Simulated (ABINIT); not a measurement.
The system is MnPt.

```
Pt Mn
1.0
     2.83000    0.00000    0.00000
     0.00000    2.83000    0.00000
     0.00000    0.00000    3.66000
Pt Mn
1 1
Cartesian
  1.4150 1.4150 1.8300
  0.0000 0.0000 0.0000
```

Program: ABINIT 10.8.3 (patched build). Alike in all runs: task single point; potentials or basis JTH PAW PBE v2.0; spin collinear, ferromagnetic start; cell as given; k mesh 9 × 9 × 7; cutoff (eV) 844; smearing fermi-dirac 0.05 eV.

Task: Order these runs on this cell by their pressure, lowest first.
A. level revPBE
B. level PW91
C. level WC

Result: C (-2.3 GPa), B (4.9 GPa), A (8.3 GPa).

Caveats: the PAW data sets were made with another functional, which shifts forces and pressure a little.

Runs at the PBE level aren't shown here.

Timing: 3 timed runs behind this (inputs of 2 atoms) took 4 to 4.9 min of wall time each, on one thread of Arm Neoverse V1. The hosts were shared with other jobs, which can slow a run.
